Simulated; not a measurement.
## InRh: moving In off its site

InRh, Pm-3m, a = 3.196 Å (as given, not relaxed at this level: 1.3 GPa). The structure is a COD entry; whether it is the stable form wasn't checked. The program: r2SCAN, PAW, 500 eV, Γ-centred 16×16×16 mesh on 2 atoms, Gaussian smearing 0.15 eV; no spin polarisation.

```
In Rh
1.0
     3.19600    0.00000    0.00000
     0.00000    3.19600    0.00000
     0.00000    0.00000    3.19600
In Rh
1 1
Cartesian
  1.5980 1.5980 1.5980
  0.0000 0.0000 0.0000
```

Atom 1 (In) moves by x along the unit vector (-0.577, -0.577, -0.577), with its periodic images; all else is held. y is the free energy of the cell over the start, F the force along the path summed over the moved atoms. Symmetry makes y even in x.

| x (Å) | y (meV) | F (eV/Å) |
| --- | --- | --- |
| -0.5000 | 1117.4 | 5.94 |
| -0.2500 | 216.5 | 1.88 |
| 0.0000 | 0.0 | 0.00 |
| 0.0625 | 12.5 | -0.40 |
| 0.1250 | 50.6 | -0.83 |
| 0.1875 | 117.2 | -1.31 |
| 0.3125 | ? | ? |
| 0.3750 | 542.8 | -3.45 |
| 0.4375 | 791.4 | -4.55 |

Task: Fit y = c2 x² + c4 x⁴ to the energies of the other rows, give the force constant, and predict energy and force of the missing row.

Result: Least squares on the rows shown. y = 3096.6 x² + 5472.5 x⁴. The force constant is 2 c2 = 6.19 eV/Å² (for all images moving together, not for a lone atom). With two atoms in a cubic cell this is the optical mode at Γ (in a metal it hangs on mesh and smearing): ω = 521.5 √(2 c2/μ) = 176 cm⁻¹ for μ = 54.27 u. The force −dy/dx at the missing row is -2.60 eV/Å (computed -2.58). At x = 0.3125 the fit asked for gives 354.6 meV. The run gave 355.3 meV, so the fit is 0.7 meV too low, within the rms miss on the fitted rows (1.3 meV).

Run times: 9 of the runs behind this (r2SCAN single point; inputs of 2 atoms) took 12 to 38 s of wall time each (median 27 s), on one thread of Arm Neoverse V1 or virtual AMD Turin (Zen 5). Launch command: `dft run input.yaml --threads 1 --pin off --max-ram 2560MiB --backend cpu --events-out ev --progress --plain --runs-dir out`. The hosts were shared with other jobs. The program was a development build.
